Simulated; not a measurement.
# Two inputs for AlHO2

Cell: a structure deposited in the COD, ions relaxed with PBE at fixed cell.

```
CELL_PARAMETERS angstrom
9.33600 0.00000 0.00000
0.00000 2.81800 0.00000
0.00000 0.00000 4.32800
ATOMIC_POSITIONS crystal
Al 0.85836 0.25000 0.04876
Al 0.14164 0.75000 0.95124
Al 0.64164 0.75000 0.54876
Al 0.35836 0.25000 0.45124
H 0.09448 0.25000 0.42135
H 0.90552 0.75000 0.57865
H 0.40552 0.75000 0.92135
H 0.59448 0.25000 0.07865
O 0.19595 0.25000 0.69937
O 0.80405 0.75000 0.30063
O 0.30405 0.75000 0.19937
O 0.69595 0.25000 0.80063
O 0.05487 0.25000 0.20092
O 0.94513 0.75000 0.79908
O 0.44513 0.75000 0.70092
O 0.55487 0.25000 0.29908
```

Sites (sets of like atoms) are named by element and the number of their first atom in this list.

Reference run. Level of theory: DFT, PBE, plane waves and PAW, scalar-relativistic, 420 eV cutoff, Γ-centred 3×7×5 k-points, Fermi–Dirac smearing 0.02 eV.

Q: The input is changed as follows: `hamiltonian.pseudopotentials`: {kind: paw} → {kind: paw, source: jth}; `kpoints.mp_grid.shift`: not typed → [0.5, 0.5, 0.5]; `basis.ecutrho_ratio`: not typed → 6. What happens to V_zz (10²¹ V/m²) and η?

A: 

```
site  atom  V_zz reference  η reference  V_zz changed  η changed
  Al     1            0.63         0.73          0.72       0.86
   H     5            2.12         0.02          2.07       0.03
  O9     9           -2.44         0.63         -2.33       0.62
 O13    13            7.32         0.11          7.16       0.11
```

The largest change of V_zz is on O13, from 7.32 to 7.16. In per cent, |V_zz| changes by +14 on Al, -2 on H, -4 to -2 on O (all sites that start above 0.5). The cutoff that the program takes moves with it, from 420 to 1380 eV. The changed run reads another set of PAW files. New warnings: radial quadrature taken.

On the reference run: At this cell the PBE pressure is 11 GPa, so with PBE the cell would grow if it were relaxed. The entry's cell may itself be off. The entry's hydrogen positions were far off; the other atoms hardly move on relaxation.

Of two timed runs behind this (inputs of 16 atoms), the shorter needed 52 s of wall time and the longer 70 s, on one thread of Arm Neoverse V1. Launch command: `dft run input.yaml --threads 1 --pin off --max-ram 2560MiB --backend cpu --events-out ev --progress --plain --runs-dir out`. The hosts were shared, so the times are rough. The program was a development build.
